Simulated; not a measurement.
# MoC: further runs on the relaxed cell

An exercise on one series of results from a longer session: the logs are not shown, and one member is left open.

Program: an electronic-structure code. Level of theory: DFT PBE, scalar-relativistic, plane waves, PAW. These are calculated values, not measurements.

## Starting point

It takes space group P-6m2 (No. 187, hexagonal). Conventional cell: a = 2.916 Å, b = 2.916 Å, c = 2.824 Å, α = 90.00°, β = 90.00°, γ = 120.00°. Mo (site symmetry -6m2) has 6 C at 2.20 Å as nearest neighbours. C (site symmetry -6m2) has 6 Mo at 2.20 Å as nearest neighbours.

Structure file:

```
Mo C
1.0
     2.91644    0.00000    0.00000
    -1.45822    2.52572    0.00000
     0.00000    0.00000    2.82400
Mo C
1 1
Direct
  0.00000 0.00000 0.00000
  0.33333 0.66667 0.50000
```

It goes back to an entry of the Materials Project, which need not be the stable form.

This cell was relaxed beforehand with the same method: volume 10.40 Å³/atom, gap on the mesh none (metal).

The first run:

The input, input.yaml:

```yaml
crystal:
  lattice:
    - [2.886983906, 0.0, 0.0]
    - [-1.443491953, 2.5002014029, 0.0]
    - [0.0, 0.0, 2.7954690706]
  atoms:
    - { symbol: Mo, position: [0.0, 0.0, 0.0] }
    - { symbol: C, position: [0.3333333333, 0.6666666667, 0.5] }
basis:
  ecutwfc: 420
kpoints:
  mp_grid: { grid: [18, 18, 14] }
hamiltonian:
  xc: pbe
scf:
  occupations: { method: gaussian, width: 0.1 }
output:
  forces: true
  stress: true
  eigenvalues: true
relax:
  adjacent_minimum: "off"
  f_tol: 0.01
  max_steps: 30
  cell: { stress_tol: 0.1, fix: [volume] }
```

Among the steps run: The cell scaled to 0.97 of its volume; Volume × 1.03; Point at V/V0 = 0.94; The cell scaled to 1.06 of its volume; Volume × 0.91; The cell scaled to 1.10 of its volume; Point at V/V0 = 0.88.

One table of the session follows, with a row left open; its other results are not shown here.

It belongs to the step «Fit of the equation of state». 

```
volume (Å³/atom)  energy above the lowest point (meV/atom)  pressure (GPa)
           9.153                                     202.0           57.97
           9.465                                     107.2           39.87
           9.777                                      45.0           24.43
          10.089                                      10.7           11.25
          10.401                                       0.0            0.01
          10.713                                         ?               ?
          11.025                                      36.4          -17.75
          11.441                                      94.7          -26.78
```

Q: Estimate the row for volume (Å³/atom) = 10.713 from the others.

Worked estimate for «energy above the lowest point (meV/atom)». A straight line through the neighbours (10.401, 0.0) and (11.025, 36.4) gives 0.0 + (36.4 − 0.0) × (10.713 − 10.401) / (11.025 − 10.401) = 18.2; a parabola fitted to 4 rows on both sides gives 9.9.

**Answer.** energy above the lowest point (meV/atom): 9.6; pressure (GPa): -9.58. In «energy above the lowest point (meV/atom)» the line misses by +8.6 and the parabola by +0.3.

Wall-clock times with 2 atoms in the input, where recorded: PBE cell relaxation, 55 s; PBE fixed-volume relaxation (7 runs), 61 to 70 s each. They ran on one thread (processor not recorded). Each time covers all that its run computed. The program was a development build.
